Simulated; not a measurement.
## A run on ScAl that went wrong

Intended: ScAl, PBE, plane waves and PAW. The input:

```yaml
crystal:
  lattice:
    - [3.37034897, 0.0, 0.0]
    - [0.0, 3.37034897, 0.0]
    - [0.0, 0.0, 3.37034897]
  atoms:
    - { symbol: Sc, position: [0.5, 0.5, 0.5] }
    - { symbol: Al, position: [0.0, 0.0, 0.0] }
basis:
  ecutwfc: 420
kpoints:
  mp_grid: { grid: [12, 12, 12] }
hamiltonian:
  xc: pbe
scf:
  occupations: { method: gaussian, width: 0.1 }
  max_iter: 2
  convergence: { accept_max_iter: true }
  initial_density: { chi_scale: 0, normalization: atom }
output:
  forces: true
  stress: true
  eigenvalues: true
```

Command:

```bash
dft run input.yaml --threads 1 --pin off --max-ram 2560MiB --backend cpu --events-out ev --progress --plain --runs-dir out
```

Output, shortened (HF is the Harris–Foulkes energy, dr2 the density residual in eV):

```text
Warning: output.stress: scf.convergence.accept_max_iter lets an SCF close with its threshold on dr2 unmet. What such a close leaves in the stress no threshold then bounds, and a free energy that looks settled does not show it. To mend it, remove scf.convergence.accept_max_iter
Pseudopotential: Sc, paw, valence charge 11, recommended cutoff 420 eV (normal)
Pseudopotential: Al, paw, valence charge 3, recommended cutoff 420 eV (normal)
Crystal: 2 atoms, lattice volume = 38.285 Å³
Basis set: ecut = 420 eV, 739 PW (Γ), exchange–correlation on 48×48×48 points (8 copies of the dense FFT grid, shifted against one another)
Bands: 11, of which v1, the nominal top of the filled ones, is band 7 counted from 1 (6 counted from 0)
Symmetry: 48 space group operations
Space group: Pm-3m (ITA 221), of the structure as read, at distance tolerance 3.4e-5 Å
k-points: 84 of 1728
Initial density: superposition of atomic densities
SCF iter   1: HF=-2674.299928 eV  Δρ=2.34e-2  dr2=2.66e-1
SCF iter   2: F=-2674.204147 eV  HF=-2674.238736 eV  Δρ=1.33e-2  dr2=7.88e-2
stopped at the declared iteration budget: scf.max_iter = 2 spent with dr2 = 7.9e-2 eV against the standard gate 1.0e-7 eV (scf.convergence.accept_max_iter; the run is reported unconverged — every observable carries the unconverged density's error)
SCF 1 stopped at its iteration budget after 2 iterations (unconverged): F = -2674.204147 eV  dr2 = 7.88e-2
SCF stopped at the declared iteration budget after 2 iterations (unconverged)
Free energy (F): -2674.204147 eV
E sigma→0 (E₀):  -2674.202267 eV
Entropy (-TS):   -0.003761 eV (-1.881 meV/atom)
Fermi energy:    9.675662 eV
--- Forces (eV/Å), atoms counted from 1 ---
  atom   1  Sc     0.00000000    -0.00000000     0.00000000
  atom   2  Al     0.00000000    -0.00000000     0.00000000
--- Stress (GPa, compression-positive) ---
        0.586584       0.000000       0.000000
       -0.000000       0.586584       0.000000
       -0.000000       0.000000       0.586584
  P = ⅓ Tr σ = 0.5866 GPa (5.866 kbar)
```

Question: Why did this happen?

Answer: The fault is an unconverged density accepted at the iteration limit. The numbers come from a density that isn't self-consistent. The cure is a higher limit and no acceptance.

Mended input, as a difference (which also takes the starting density of the reference run):

```diff
 scf:
-  max_iter: 2
-  convergence: { accept_max_iter: true }
-  initial_density: { chi_scale: 0, normalization: atom }
```

With the mended input the run converges and gives no gap, a pressure of 0.59 GPa.

The mended run took 2.8 s on 1 thread of Arm Neoverse V1, with other jobs on the host, peak memory 0.32 GiB.